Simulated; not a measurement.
Pressure coefficients of Fe

```cif
data_structure
_symmetry_space_group_name_H-M 'P 1'
_symmetry_Int_Tables_number 1
_cell_length_a 2.4795
_cell_length_b 2.4795
_cell_length_c 2.4795
_cell_angle_alpha 109.471
_cell_angle_beta 109.471
_cell_angle_gamma 109.471
_cell_volume 11.73
loop_
_atom_site_label
_atom_site_type_symbol
_atom_site_fract_x
_atom_site_fract_y
_atom_site_fract_z
_atom_site_occupancy
Fe1 Fe 0.00000 0.00000 0.00000 1
```

The runs use the primitive cell with vectors (-1.432, 1.432, 1.432), (1.432, -1.432, 1.432), (1.432, 1.432, -1.432) Å, to which the k mesh refers.

Structure from Materials Project entry mp-13 (possibly hypothetical), not relaxed further.

Computed with DFT, r2SCAN, all-electron LAPW, scalar-relativistic.

Sampling and basis: a Γ-centred 16×16×16 k mesh, Fermi–Dirac smearing of 0.08 eV, basis error target 1 meV/atom, spin-polarised from start moments Fe 3 μB.

The cell is scaled evenly with fractional coordinates held.

| V/V(cell) | P (GPa) | cell moment (μB) |
| --- | --- | --- |
| 0.9700 | 6.05 | 2.596 |
| 1.0000 | 0.21 | 2.629 |
| 1.0300 | -4.44 | 2.671 |
| 1.0600 | -8.08 | 2.722 |

From the rows at 0.9700 and 1.0300, what is the bulk modulus at the cell's volume?

B = −ΔP/Δln V = −[(-4.44) − (6.05)]/0.06002 = 174.8 GPa.

In a magnetic metal the moment, and with it the modulus, depend on the k mesh by some per cent, and the slopes vary along the table.

How does the moment scale with volume?

dln M/dln V = ln(2.671/2.596)/0.06002 = 0.5: expansion raises it.

Predict the row at V/V(cell) = 0.9405. How far is a linear estimate of P off?

P = 13.12 GPa, moment 2.571 μB. The linear estimate P(cell) − B ln(V/V(cell)) = 10.93 GPa misses by 2.19 GPa, since the modulus grows under compression.

Time and hardware: 5 timed runs behind this took 21 to 22 s of wall time each (median 22 s), on one thread (processor not recorded). The program was a development build.
